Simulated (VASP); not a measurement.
A run of VASP 6.6.1:

The input INCAR:

```
SYSTEM = AgI
ALGO = Fast
EDIFF = 1E-7
ENCUT = 520
GGA = PS
ISIF = 2
ISMEAR = 0
LASPH = .True.
LCHARG = .True.
LELF = .True.
LREAL = .False.
LVHAR = .True.
LWAVE = .False.
NBANDS = 16
NELM = 60
PREC = Accurate
SIGMA = 0.01
```

The input KPOINTS:

```
k-points
0
Gamma
  6 6 6
  0 0 0
```

POSCAR

```
AgI
1.0
    0.0000000000      2.9285000000      2.9285000000
    2.9285000000      0.0000000000      2.9285000000
    2.9285000000      2.9285000000      0.0000000000
Ag I
1 1
Direct
    0.5000000000      0.5000000000      0.5000000000
    0.0000000000      0.0000000000      0.0000000000
```

Potentials or basis: VASP PAW PBE potentials, release 64 (Ag, I).

Run with:

```bash
$ cat potpaw_PBE.64/Ag/POTCAR potpaw_PBE.64/I/POTCAR > POTCAR
$ mpirun -np 1 vasp_std > vasp.out
```

Hardware: 1 thread of Intel(R) Xeon(R) Platinum 8375C CPU @ 2.90GHz (Ice Lake) (shared host).

How long does it take, and how much memory?

Wall time 14 s on 1 thread of Intel(R) Xeon(R) Platinum 8375C CPU @ 2.90GHz (Ice Lake), with other jobs on the host, peak memory 0.17 GiB. Counts: scf iterations 13, k points 16.
